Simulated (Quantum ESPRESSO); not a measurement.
# ZnO: equation of state with PBE

The system is ZnO.

```
CELL_PARAMETERS angstrom
0.00000 2.31450 2.31450
2.31450 0.00000 2.31450
2.31450 2.31450 0.00000
ATOMIC_POSITIONS crystal
Zn 0.00000 0.00000 0.00000
O 0.75000 0.75000 0.75000
```

Measurements of this composition are mostly on another form, of space group No. 186.

- Program: Quantum ESPRESSO 7.5
- Task: equation of state
- Functional: PBE
- Potentials or basis: SSSP 1.3 efficiency PBE
- Cutoff: 748 eV
- Density cutoff: 5987 eV
- k mesh: 10 × 10 × 10
- Occupations: fermi-dirac, width 0.05 eV
- Spin: no spin polarisation

```json
{"Equilibrium volume": "12.35 Å³/atom", "Bulk modulus": "129 GPa", "Pressure derivative of the bulk modulus": "4.5"}
```

Energy against volume, from the lowest point:
| volume (Å³/atom) | energy (meV/atom) |
| --- | --- |
| 11.655 | 17.59 |
| 11.903 | 7.03 |
| 12.151 | 1.31 |
| 12.399 | 0.00 |
| 12.647 | 2.62 |
| 12.895 | 8.75 |
| 13.142 | 18.02 |

All runs of the series together: 2.4 min on 1 thread of Intel(R) Xeon(R) Platinum 8375C CPU @ 2.90GHz (Ice Lake), with other jobs on the host.
